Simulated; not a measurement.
## HgTe under strains and displacements

The calculation used DFT PBE, scalar-relativistic, plane waves, PAW.

Cutoff 420 eV; k points 16×16×16 on the computed 2-atom cell (Γ-centred); Gaussian smearing, width 0.10 eV; no spin polarisation.

Reference cell:

```
Hg Te
1.0
    -3.04560    3.04560    1.55941
     3.04560   -3.04560    1.55941
     3.04560    3.04560   -1.55941
Hg Te
1 1
Direct
  0.25000 0.75000 0.50000
  0.00000 0.00000 0.00000
```

Each variant moves atoms of this cell by the vectors given, if any (Å), and then applies a symmetric strain (tensor components, Cartesian axes). The reference cell isn't relaxed at this level. Energies are per atom at zero smearing, counted from the lowest variant. Pressure is positive in compression.

1. strain (xx yy zz yz xz xy, %) 1.19 1.19 -7.81 0.00 0.00 0.00
2. strain (xx yy zz yz xz xy, %) 5.18 5.18 3.68 0.00 0.00 0.83
3. strain (xx yy zz yz xz xy, %) 3.42 3.42 -2.58 0.00 0.00 0.00

Order the variants by energy, lowest first.

3 (0.0 meV/atom), 1 (43.0 meV/atom), 2 (47.8 meV/atom).

Order them by pressure, highest first.

1 (4.48 GPa), 3 (-1.00 GPa), 2 (-3.91 GPa).

Spin–orbit coupling is left out, which can shift energies with elements as heavy as these.

This form isn't the usual stable structure of the compound.

Timing: 3 timed runs behind this (PBE single point; inputs of 2 atoms) took 68 s to 2.2 min of wall time each, on one thread (processor not recorded). Launch command: `dft run input.yaml --threads 1 --pin off --max-ram 1331MiB --backend cpu --events-out ev --progress --plain --runs-dir out`. The program was a development build.
